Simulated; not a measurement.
**LDA, PBE, PBEsol and r²SCAN on BeCo**

```
CELL_PARAMETERS angstrom
2.60600 0.00000 0.00000
0.00000 2.60600 0.00000
0.00000 0.00000 2.60600
ATOMIC_POSITIONS crystal
Be 0.00000 0.00000 0.00000
Co 0.50000 0.50000 0.50000
```

Atoms are numbered in the order listed.

The geometry is COD entry 9008806, unchecked; take it as a test cell.

The magnetic state is the one reached from the start moments; no search over orders was made, so it needn't be the ground state.

One fixed cell is solved with several functionals by all-electron LAPW, scalar-relativistically. A positive pressure means that the functional wants a larger cell.

Numerical set-up: a Γ-centred 14×14×14 k mesh, Fermi–Dirac smearing of 0.05 eV, basis error target 0.5 meV/atom, spin-polarised from start moments Co2 2 μB.

(1) One of the runs gave P (GPa) = -9.14, spin moment on Co2 (μB) = 0.42, lowest spin-up level at Γ above −25 eV, from the valence-band top or, without a gap, the Fermi level (eV) = -9.55. Which setting was it?
A. PBEsol
B. PBE
C. LDA
D. r²SCAN

## Answers

(1) A. The full set:
```csv
setting,P (GPa),spin moment on Co2 (μB),"lowest spin-up level at Γ above −25 eV, from the valence-band top or, without a gap, the Fermi level (eV)"
PBE,-3.00,0.41,-9.55
LDA,-15.72,0.39,-9.45
PBEsol,-9.14,0.42,-9.55
r²SCAN,-7.23,0.61,-10.19
```

Run times: 4 timed runs behind this (inputs of 2 atoms) took 37 to 80 s of wall time each, on one thread (processor not recorded). The program was a development build.
